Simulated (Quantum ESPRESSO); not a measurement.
Set up this calculation in Quantum ESPRESSO 7.5, as the native input.

```yaml
Task: single point
Functional: PBE
Potentials_or_basis: SSSP 1.3 efficiency PBE
Cutoff: 816 eV
Density_cutoff: 6531 eV
k_mesh: 7 × 7 × 7
Occupations: fermi-dirac, width 0.05 eV
Spin: no spin polarisation
Mixing_beta: 0.5
Most_SCF_iterations: 120
SCF_threshold: 1e-09 Ry
```

The system is KNbO3.

```
Nb K O
1.0
     4.02918    0.00000    0.00000
     0.00000    4.02918    0.00000
     0.00000    0.00000    4.02918
Nb K O
1 1 3
Direct
  0.50000 0.50000 0.50000
  0.00000 0.00000 0.00000
  0.50000 0.50000 0.00000
  0.50000 0.00000 0.50000
  0.00000 0.50000 0.50000
```

Measurements of this composition are mostly on another form, of space group No. 38.

One way to write it, as run:

pw.in

```
&CONTROL
  calculation = 'scf'
  prefix = 'pwscf'
  outdir = './tmp'
  pseudo_dir = './pseudo'
  tprnfor = .true.
  tstress = .true.
  disk_io = 'low'
/
&SYSTEM
  ibrav = 0
  nat = 5
  ntyp = 3
  ecutwfc = 60
  ecutrho = 480
  nbnd = 28
  occupations = 'smearing'
  smearing = 'fd'
  degauss = 0.00367493
/
&ELECTRONS
  conv_thr = 1d-09
  electron_maxstep = 120
  mixing_beta = 0.5
/
ATOMIC_SPECIES
Nb    92.9064 Nb.pbe-spn-kjpaw_psl.0.3.0.UPF
K     39.0983 K.pbe-spn-kjpaw_psl.1.0.0.UPF
O     15.9990 O.pbe-n-kjpaw_psl.0.1.UPF
CELL_PARAMETERS angstrom
   4.0291827800    0.0000000000    0.0000000000
   0.0000000000    4.0291827800    0.0000000000
   0.0000000000    0.0000000000    4.0291827800
ATOMIC_POSITIONS crystal
Nb     0.5000000000    0.5000000000    0.5000000000
K      0.0000000000    0.0000000000    0.0000000000
O      0.5000000000    0.5000000000    0.0000000000
O      0.5000000000    0.0000000000    0.5000000000
O      0.0000000000    0.5000000000    0.5000000000
K_POINTS automatic
7 7 7 0 0 0
```

pp_density.in

```
&INPUTPP
  prefix = 'pwscf'
  outdir = './tmp'
  filplot = 'density.dat'
  plot_num = 0
/
&PLOT
  nfile = 1
  filepp(1) = 'density.dat'
  iflag = 3
  output_format = 6
  fileout = 'density.cube'
/
```

pp_potential.in

```
&INPUTPP
  prefix = 'pwscf'
  outdir = './tmp'
  filplot = 'potential.dat'
  plot_num = 11
/
&PLOT
  nfile = 1
  filepp(1) = 'potential.dat'
  iflag = 3
  output_format = 6
  fileout = 'potential.cube'
/
```

Potentials or basis: SSSP 1.3 efficiency PBE.

Run with:

```bash
$ OMP_NUM_THREADS=1 pw.x -in pw.in > pw.out
$ OMP_NUM_THREADS=1 pp.x -in pp_density.in > pp_density.out
$ OMP_NUM_THREADS=1 pp.x -in pp_potential.in > pp_potential.out
```

It gave:

* Pressure: -0.3 GPa
* Band gap on the k mesh: 1.57 eV, indirect (least direct gap 2.16 eV)

Caveat: an odd mesh through Γ misses points on the zone boundary, where band edges often lie.

Wall time 97 s on 1 thread of Intel(R) Xeon(R) Platinum 8175M CPU @ 2.50GHz (Skylake/Cascade Lake), with other jobs on the host, peak memory 0.34 GiB.
